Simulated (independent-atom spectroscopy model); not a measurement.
# Sr₂ScTaO₆: electron backscattering and penetration

Material: Sr₂ScTaO₆, density 6.149 g/cm³ (from a DFT-relaxed cell). Simulated by single-scattering Monte Carlo in a thick homogeneous target (6000 tracks per energy, so values carry statistical noise): Dirac partial-wave elastic cross sections of free atoms and continuous slowing down by the Joy-Luo formula, without straggling or secondary electrons. Tracks are followed down to 3 % of the beam energy or 100 eV, whichever is larger.

Input settings:

```yaml
task: "sem"
elements: ["Sr", "Sc", "Ta", "O"]
counts: [2, 1, 1, 6]
density: 6.149   # g/cm^3
beam_energy: [10, 15, 20]   # keV
tilt: 0   # deg
```

Beam tilt 0° from the normal.

```csv
beam (keV),backscatter coefficient,mean exit energy / beam energy,depth holding 99 % of tracks (nm),median deposition depth (nm),radius holding 90 % of exits (nm)
10,0.33,0.71,490,150,270
15,0.34,0.70,960,290,530
20,0.34,0.71,1500,470,820
```

Run: 1.6 s of CPU time on 1 thread of Intel(R) Xeon(R) Processor @ 2.60GHz (shared host), peak memory 0.87 GiB.
